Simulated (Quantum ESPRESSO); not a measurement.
# Sc2C (P1) in Quantum ESPRESSO: reference runs

Aim: a first look at Sc2C with PBE, on the cell as given.

All numbers are computed with Quantum ESPRESSO 7.5; they aren't measurements. Logs are shortened: lines on timing, memory, paths and dates and some standing lists are left out, and cuts for length are marked.

## Step 1: The structure

The typed cell holds 3 atoms: a = 3.333 Å, b = 3.333 Å, c = 5.650 Å, α = 90.00°, β = 90.00°, γ = 120.00°.

The cell comes from a database or a generator and needn't be the stable form of this composition.

## Step 2: Single point, PBE

pw.in

```
&CONTROL
  calculation = 'scf'
  prefix = 'pwscf'
  outdir = './tmp'
  pseudo_dir = './pseudo'
  tprnfor = .true.
  tstress = .true.
  disk_io = 'nowf'
/
&SYSTEM
  ibrav = 0
  nat = 3
  ntyp = 2
  ecutwfc = 60
  ecutrho = 440
  nbnd = 20
  occupations = 'smearing'
  smearing = 'fd'
  degauss = 0.00367493
/
&ELECTRONS
  conv_thr = 6d-10
  electron_maxstep = 120
  mixing_beta = 0.5
/
ATOMIC_SPECIES
Sc    44.9559 Sc_ONCV_PBE-1.0.oncvpsp.upf
C     12.0110 C.pbe-n-kjpaw_psl.1.0.0.UPF
CELL_PARAMETERS angstrom
   3.3328371500    0.0000000000    0.0000000000
  -1.6664185800    2.8863216400    0.0000000000
   0.0000000000    0.0000000000    5.6498681600
ATOMIC_POSITIONS crystal
Sc     0.6883953500    0.3506449200    0.7163192200
Sc     0.3550620100    0.6839782600    0.2811918800
C      0.9565426400    0.9653768200    0.5024889100
K_POINTS automatic
9 9 5 0 0 0
```

Potentials or basis: SSSP 1.3 efficiency PBE.

Launch:

```console
OMP_NUM_THREADS=1 pw.x -in pw.in > pw.out
```

pw.out:

```text
This program is part of the open-source Quantum ESPRESSO suite
     for quantum simulation of materials; please cite
         "P. Giannozzi et al., J. Phys.:Condens. Matter 21 395502 (2009);
         "P. Giannozzi et al., J. Phys.:Condens. Matter 29 465901 (2017);
         "P. Giannozzi et al., J. Chem. Phys. 152 154105 (2020);
     in publications or presentations arising from this work. More details at

     file C.pbe-n-kjpaw_psl.1.0.0.UPF: wavefunction(s)  2S 2P renormalized

     G-vector sticks info
     --------------------
     sticks:   dense  smooth     PW     G-vecs:    dense   smooth      PW
     Sum        1201     649    199                57059    23021    3791

     Using Slab Decomposition

     bravais-lattice index     =            0
     lattice parameter (alat)  =       6.2981  a.u.
     unit-cell volume          =     366.7699 (a.u.)^3
     number of atoms/cell      =            3
     number of atomic types    =            2
     number of electrons       =        26.00
     number of Kohn-Sham states=           20
     kinetic-energy cutoff     =      60.0000  Ry
     charge density cutoff     =     440.0000  Ry
     scf convergence threshold =      6.0E-10
     mixing beta               =       0.5000
     number of iterations used =            8  plain     mixing
     Exchange-correlation= SLA  PW   PBX  PBC
                           (   1   4   3   4   0   0   0)

     celldm(1)=   6.298149  celldm(2)=   0.000000  celldm(3)=   0.000000
     celldm(4)=   0.000000  celldm(5)=   0.000000  celldm(6)=   0.000000

     crystal axes: (cart. coord. in units of alat)
               a(1) = (   1.000000   0.000000   0.000000 )
               a(2) = (  -0.500000   0.866025   0.000000 )
               a(3) = (   0.000000   0.000000   1.695213 )

     reciprocal axes: (cart. coord. in units 2 pi/alat)
               b(1) = (  1.000000  0.577350 -0.000000 )
               b(2) = (  0.000000  1.154701  0.000000 )
               b(3) = (  0.000000 -0.000000  0.589896 )

     PseudoPot. # 1 for Sc read from file:
     Sc_ONCV_PBE-1.0.oncvpsp.upf
     Pseudo is Norm-conserving, Zval = 11.0
     Generated using ONCVPSP code by D. R. Hamann
     Using radial grid of 1662 points,  6 beta functions with:
                l(1) =   0
                l(2) =   0
                l(3) =   1
                l(4) =   1
                l(5) =   2
                l(6) =   2

     PseudoPot. # 2 for C  read from file:
     C.pbe-n-kjpaw_psl.1.0.0.UPF
     Pseudo is Projector augmented-wave + core cor, Zval =  4.0
     Generated using "atomic" code by A. Dal Corso  v.5.1
     Shape of augmentation charge: PSQ
     Using radial grid of 1073 points,  4 beta functions with:
                l(1) =   0
                l(2) =   0
                l(3) =   1
                l(4) =   1
     Q(r) pseudized with 0 coefficients

     atomic species   valence    mass     pseudopotential
     Sc               11.00    44.95590     Sc( 1.00)
     C                 4.00    12.01100     C ( 1.00)

     No symmetry found

   Cartesian axes

     site n.     atom                  positions (alat units)
         1        Sc     tau(   1) = (   0.5130729   0.3036674   1.2143135  )
         2        Sc     tau(   2) = (   0.0130729   0.5923425   0.4766801  )
         3        C      tau(   3) = (   0.4738542   0.8360409   0.8518256  )

     number of k points=   203  Fermi-Dirac smearing, width (Ry)=  0.0037

     Number of k-points >= 100: set verbosity='high' to print them.

     Dense  grid:    57059 G-vectors     FFT dimensions: (  45,  45,  72)

     Smooth grid:    23021 G-vectors     FFT dimensions: (  32,  32,  54)

     Initial potential from superposition of free atoms

     starting charge      25.9947, renormalised to      26.0000
     Starting wfcs are   24 randomized atomic wfcs

     Self-consistent Calculation

     iteration #  1     ecut=    60.00 Ry     beta= 0.50
     Davidson diagonalization with overlap
     ethr =  1.00E-02,  avg # of iterations =  2.1

     total energy              =    -201.53686125 Ry
     estimated scf accuracy    <       1.58298267 Ry

     iteration #  2     ecut=    60.00 Ry     beta= 0.50
     Davidson diagonalization with overlap
     ethr =  6.09E-03,  avg # of iterations =  3.5

     total energy              =    -201.67190695 Ry
     estimated scf accuracy    <       3.33962462 Ry

     iteration #  3     ecut=    60.00 Ry     beta= 0.50
     Davidson diagonalization with overlap
     ethr =  6.09E-03,  avg # of iterations =  2.6

     total energy              =    -202.25093935 Ry
     estimated scf accuracy    <       0.03799813 Ry

     iteration #  4     ecut=    60.00 Ry     beta= 0.50
     Davidson diagonalization with overlap
     ethr =  1.46E-04,  avg # of iterations =  4.1

     total energy              =    -202.26005755 Ry
     estimated scf accuracy    <       0.02841026 Ry

     iteration #  5     ecut=    60.00 Ry     beta= 0.50
     Davidson diagonalization with overlap
     ethr =  1.09E-04,  avg # of iterations =  1.1

     total energy              =    -202.25526886 Ry
     estimated scf accuracy    <       0.01559584 Ry

     iteration #  6     ecut=    60.00 Ry     beta= 0.50
     Davidson diagonalization with overlap
     ethr =  6.00E-05,  avg # of iterations =  4.9

     total energy              =    -202.25898636 Ry
     estimated scf accuracy    <       0.00436550 Ry

     iteration #  7     ecut=    60.00 Ry     beta= 0.50
     Davidson diagonalization with overlap
     c_bands:  1 eigenvalues not converged
     c_bands:  1 eigenvalues not converged
     ethr =  1.68E-05,  avg # of iterations =  3.5

     total energy              =    -202.25833465 Ry
     estimated scf accuracy    <       0.00233737 Ry

     iteration #  8     ecut=    60.00 Ry     beta= 0.50
     Davidson diagonalization with overlap
     ethr =  8.99E-06,  avg # of iterations =  3.5

     total energy              =    -202.25878240 Ry
     estimated scf accuracy    <       0.00002849 Ry

     iteration #  9     ecut=    60.00 Ry     beta= 0.50
     Davidson diagonalization with overlap
     c_bands:  1 eigenvalues not converged
     c_bands:  1 eigenvalues not converged
     ethr =  1.10E-07,  avg # of iterations =  5.7

     total energy              =    -202.25880517 Ry
     estimated scf accuracy    <       0.00004829 Ry

     iteration # 10     ecut=    60.00 Ry     beta= 0.50
     Davidson diagonalization with overlap
     ethr =  1.10E-07,  avg # of iterations =  3.2

     total energy              =    -202.25881052 Ry
     estimated scf accuracy    <       0.00000170 Ry

     iteration # 11     ecut=    60.00 Ry     beta= 0.50
     Davidson diagonalization with overlap
     ethr =  6.55E-09,  avg # of iterations =  5.1

     total energy              =    -202.25881159 Ry
     estimated scf accuracy    <       0.00000085 Ry

     iteration # 12     ecut=    60.00 Ry     beta= 0.50
     Davidson diagonalization with overlap
     ethr =  3.25E-09,  avg # of iterations =  2.0

     total energy              =    -202.25881158 Ry
     estimated scf accuracy    <       0.00000019 Ry

     iteration # 13     ecut=    60.00 Ry     beta= 0.50
     Davidson diagonalization with overlap
     ethr =  7.28E-10,  avg # of iterations =  4.6

     total energy              =    -202.25881163 Ry
     estimated scf accuracy    <          4.6E-09 Ry

     iteration # 14     ecut=    60.00 Ry     beta= 0.50
     Davidson diagonalization with overlap
     ethr =  1.79E-11,  avg # of iterations =  3.4

     total energy              =    -202.25881163 Ry
     estimated scf accuracy    <          6.2E-09 Ry

     iteration # 15     ecut=    60.00 Ry     beta= 0.50
     Davidson diagonalization with overlap
     ethr =  1.79E-11,  avg # of iterations =  2.8

     End of self-consistent calculation

     Number of k-points >= 100: set verbosity='high' to print the bands.

     the Fermi energy is     9.6541 ev

!    total energy              =    -202.25881163 Ry
     estimated scf accuracy    <          1.5E-10 Ry
     smearing contrib. (-TS)   =      -0.00169804 Ry
     internal energy E=F+TS    =    -202.25711359 Ry

     The total energy is F=E-TS. E is the sum of the following terms:
     one-electron contribution =     -82.49401035 Ry
     hartree contribution      =      47.62094295 Ry
     xc contribution           =     -28.43503813 Ry
     ewald contribution        =    -132.77577646 Ry
     one-center paw contrib.   =      -6.17323160 Ry

     convergence has been achieved in  15 iterations

     Forces acting on atoms (cartesian axes, Ry/au):

     atom    1 type  1   force =    -0.01037423   -0.02243237    0.01339901
     atom    2 type  1   force =    -0.02303049   -0.01713731   -0.00750596
     atom    3 type  2   force =     0.03340472    0.03956969   -0.00589306

     Total force =     0.066236     Total SCF correction =     0.000045

     Computing stress (Cartesian axis) and pressure

          total   stress  (Ry/bohr**3)                   (kbar)     P=       10.17
   0.00003259  -0.00002605   0.00008771            4.79       -3.83       12.90
  -0.00002605   0.00005682  -0.00002731           -3.83        8.36       -4.02
   0.00008771  -0.00002731   0.00011800           12.90       -4.02       17.36

=------------------------------------------------------------------------------=
   JOB DONE.
=------------------------------------------------------------------------------=
```

Wall time 2.2 min (1 thread of Intel Xeon Gold 6455B (Sapphire Rapids), shared host); peak memory 0.28 GiB.

What came out:

| Item | Value |
| --- | --- |
| Free energy | -2751.8713 eV |
| Pressure | 1.0 GPa |
| Largest force | 1.340 eV/Å |
| Band gap on the k mesh | none (metal or under the smearing width) |

Forces in eV/Å, atoms in the order of the input:
```
Sc  -0.267 -0.577  0.345
Sc  -0.592 -0.441 -0.193
C    0.859  1.017 -0.152
```

Caveat: forces of over 1 eV/Å show positions far from the minimum, so gaps and moduli don't describe the material at rest.
